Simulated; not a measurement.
**NiS: do energies and stresses tell the same story?**

These are results of DFT PBEsol, scalar-relativistic, plane waves, PAW, not measurements.

Plane waves to 420 eV, a k mesh through Γ of 12×12×12 on the computed 6-atom cell and Gaussian smearing (0.10 eV); no spin polarisation.

Relaxed cell: R3m, a = 9.409 Å, b = 9.409 Å, c = 3.094 Å, α = 90.00°, β = 90.00°, γ = 120.00°, 6 atoms in the primitive cell. Whether it is the stable form of this composition wasn't checked.

Energies at zero smearing and pressures from the stress tensor, at volumes with shape and atoms relaxed:
| V (Å³/atom) | E − E(first) (meV/atom) | P (GPa) |
| --- | --- | --- |
| 11.596 | 0.00 | 25.65 |
| 11.991 | -52.78 | 17.43 |
| 12.386 | -86.99 | 10.56 |
| 12.782 | -105.66 | 4.82 |
| 13.177 | -111.36 | 0.01 |
| 13.572 | -106.25 | -3.98 |
| 13.968 | -92.15 | -7.29 |
| 14.495 | -62.04 | -10.80 |

Q: Check P = −dE/dV between neighbouring volumes, and get the bulk modulus from the pressures alone.

A: With 1 eV/Å³ = 160.2 GPa:
| middle V (Å³/atom) | −ΔE/ΔV (GPa) | mean P (GPa) |
| --- | --- | --- |
| 11.793 | 21.393 | 21.541 |
| 12.189 | 13.862 | 13.996 |
| 12.584 | 7.568 | 7.687 |
| 12.979 | 2.311 | 2.415 |
| 13.375 | -2.073 | -1.984 |
| 13.770 | -5.713 | -5.634 |
| 14.231 | -9.152 | -9.045 |

The two differ by 0.15 GPa at most. The mean of two end pressures misses the average over a step by about ΔV² P″/12, up to 0.12 GPa here; with that taken off 0.03 GPa remains. The stress is the derivative of the free energy, not of the energy at zero smearing, and with free energies 0.01 GPa remains. Around V = 13.177 Å³/atom, the two neighbours give B = −V ΔP/ΔV = 13.177 × 8.80 / 0.791 = 146.6 GPa, against B0 = 145.3 GPa from the Birch–Murnaghan fit of the energies.

A ferromagnetic start lost its moments in a first run, so spin was left out; other magnetic orders weren't tried.

Cost: 9 runs of about 21 core-minutes in all, on Intel Xeon 6975P-C (Granite Rapids) (shared hosts).